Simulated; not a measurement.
This TaCo2 structure is the end of a relaxation. It was relaxed at this level from a Materials Project cell.

Computed with DFT PBE, scalar-relativistic, plane waves, PAW. Cutoff 420 eV, Γ-centred mesh, Gaussian smearing, collinear spin.

```
CELL_PARAMETERS angstrom
4.76484 0.00000 0.00000
-2.38242 4.12647 0.00000
0.00000 0.00000 7.74300
ATOMIC_POSITIONS crystal
Ta 0.66667 0.33333 0.56496
Ta 0.33333 0.66667 0.43504
Ta 0.66667 0.33333 0.93504
Ta 0.33333 0.66667 0.06496
Co 0.16838 0.33676 0.75000
Co 0.16838 0.83162 0.75000
Co 0.83162 0.66324 0.25000
Co 0.33676 0.16838 0.25000
Co 0.66324 0.83162 0.75000
Co 0.00000 0.00000 0.50000
Co 0.83162 0.16838 0.25000
Co 0.00000 0.00000 0.00000
```

The zero of energy is the elements' standard structures at the same level; no fitted shifts are applied.

(1) Find its symmetry and describe it.

(2) How far does it lie from the elements in energy?

(3) Is it a metal?

(4) Which magnetic moments does it keep?

## Answers

(1) P6_3/mmc (No. 194), the hexagonal Laves (C14) type. Conventional cell: a = 4.765 Å, c = 7.743 Å. Ta has 12 Co at 2.78–2.80 Å and 4 Ta at 2.87–2.93 Å; Co on a site of symmetry mm2 is surrounded by 6 Co at 2.36–2.41 Å and 6 Ta at 2.78–2.79 Å; around Co on a site of symmetry -3m lie 6 Co at 2.38 Å and 6 Ta at 2.80 Å.

(2) −0.22 eV/atom. Whether it is stable depends on the other phases of the system, which aren't compared here.

(3) Yes, bands cross the Fermi level on the 12×12×6 mesh.

(4) 0.27 μB per atom net, the space between the atoms included; by site: Co -0.4 (×6), -0.7 (×2) μB.

The last run used collinear spin, a 12×12×6 mesh (in the run's order of axes) for its 12-atom cell and Gaussian smearing of 0.10 eV. These runs have no spin–orbit coupling, which can matter for Ta. The magnetic state reached may not be the lowest. Symmetry constrained the relaxation, so the result can be a saddle point.

Wall-clock times with 12 atoms in the input, where recorded: PBE single point, 1.7 min; PBE cell relaxation (2 runs), 5.5 min each. They ran on 4 threads of Intel Xeon Platinum 8259CL (Skylake/Cascade Lake). Launch command: `dft run input.yaml --threads 4 --pin off --max-ram 8192MiB --backend cpu --events-out ev --progress --plain --runs-dir out`. The times give a sense of scale, and aren't a controlled comparison. The hosts were shared, and the program was a development build.
